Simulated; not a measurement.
This run on MnNi3 needs a look.

The input input.yaml:

```yaml
crystal:
  lattice:
    - [3.593, 0.0, 0.0]
    - [0.0, 3.593, 0.0]
    - [0.0, 0.0, 3.593]
  atoms:
    - { symbol: Ni, position: [0.5, 0.5, 0.0], spin: 1.0 }
    - { symbol: Ni, position: [0.5, 0.0, 0.5], spin: 1.0 }
    - { symbol: Ni, position: [0.0, 0.5, 0.5], spin: 1.0 }
    - { symbol: Mn, position: [0.0, 0.0, 0.0], spin: 4.0 }
hamiltonian:
  xc: pbesol
  pseudopotentials: { kind: paw }
  hubbard: { sites: [{ species: Ni, l: d, u_eff: 40.0 }] }
magnetization:
  spin_polarized: true
kpoints:
  mp_grid: { grid: [7, 7, 7] }
scf:
  occupations: { method: fermi_dirac, width: 0.05 }
  max_iter: 100
output:
  forces: true
  stress: true
  eigenvalues: true
relax:
  f_tol: 0.01
  max_steps: 40
  cell: { stress_tol: 0.05 }
```

Potentials or basis: built-in PAW.

Run with:

```bash
$ dft run input.yaml --threads 2 --pin off --max-ram 5632MiB --backend cpu --events-out ev --progress --plain --runs-dir out
```

Output:

```text
Warning: RAYON_NUM_THREADS=2 ignored (pool sized by the plan → 2); use --threads N
The last accepted step is kept in <dir> (removed where the run ends without a failure and the disk answers)
Ni: projections on atomic orbitals take those of the free atom [Ne] 3s2 3p6 3d8 4s2, of charge +0.00 (hamiltonian.pseudopotentials.projection_atoms); the dataset's partial waves leave at most 1.6e-6 of an orbital's norm unspanned inside its sphere
Mn: projections on atomic orbitals take those of the free atom [Ne] 3s2 3p6 3d5 4s2, of charge +0.00 (hamiltonian.pseudopotentials.projection_atoms); the dataset's partial waves leave at most 9.0e-7 of an orbital's norm unspanned inside its sphere
Engine: dft, aarch64-unknown-linux-gnu
Pseudopotentials: kind: paw
Pseudopotential: Ni, paw, valence charge 18, recommended cutoff 420 eV (normal), Ni.paw
Pseudopotential: Mn, paw, valence charge 15, recommended cutoff 420 eV (normal), Mn.paw
Functional definition: PBEsol
  exchange = pbesol_x
  correlation = pbesol_c
Crystal: 4 atoms, lattice volume = 46.384 Å³
Basis set: ecut = 420 eV, 925 PW (Γ), exchange–correlation on 50×50×50 points (8 copies of the dense FFT grid, shifted against one another)
Bands: 46, of which v1, the nominal top of the filled ones, is band 35 counted from 1 (34 counted from 0)
Symmetry: 48 space group operations
[... 286 lines left out ...]
--- Forces (eV/Å), atoms counted from 1 ---
  atom   1  Ni    -0.00000000    -0.00000000    -0.00000000
  atom   2  Ni     0.00000000     0.00000000    -0.00000000
  atom   3  Ni    -0.00000000    -0.00000000    -0.00000000
  atom   4  Mn    -0.00000000     0.00000000    -0.00000000
  max |Σ_I F_I| component: 1.35e-29 eV/Å
--- Stress (GPa, compression-positive) ---
       -0.004022       0.000000      -0.000000
        0.000000      -0.004022       0.000000
       -0.000000       0.000000      -0.004022
  P = ⅓ Tr σ = -0.0040 GPa (-0.040 kbar)
[... 5 lines left out ...]
--- Relaxed structure (6 steps of the walk, 6 accepted, 2 SCFs on fresh bases) ---
  F+E_penalty+E_count = -21253.31514305 eV   max|allowed force component| = 1.244e-29 eV/Å   (the final SCF, on the basis selected at the relaxed cell)
  cell:  # Å, volume = 55.8256 Å³
    - [3.8218861522012273, 2.7725366491074584e-33, -3.611118645726067e-35]
    - [2.7725366491074584e-33, 3.8218861522012273, 0.0]
    - [-2.9290184570889215e-34, 0.0, 3.8218861522012273]
  atoms:
    - { symbol: Ni, position: [0.5, 0.5, 8.375356354496914e-37] }
    - { symbol: Ni, position: [0.5, 8.375356354192332e-37, 0.5] }
    - { symbol: Ni, position: [-2.652196178877925e-36, 0.5, 0.5] }
    - { symbol: Mn, position: [9.073302717295865e-36, -8.375356354192222e-37, -2.7917854514989718e-37] }
```

Question: Diagnose the run.

Answer: The calculation finished and met its thresholds. The input holds a flaw that was put in on purpose: an enormous or negative U (hamiltonian.hubbard = {"sites": [{"species": "Ni", "l": "d", "u_eff": 40.0}]}). The program doesn't stop on it, so the numbers can't be trusted though the run ends normally.

Run time: the PBEsol cell relaxation behind this (4 atoms in its input) needed 2.1 min of wall time on 2 threads of Arm Neoverse V2, with a peak memory of 0.96 GiB. The host was shared, so the time is rough. The program was a development build.
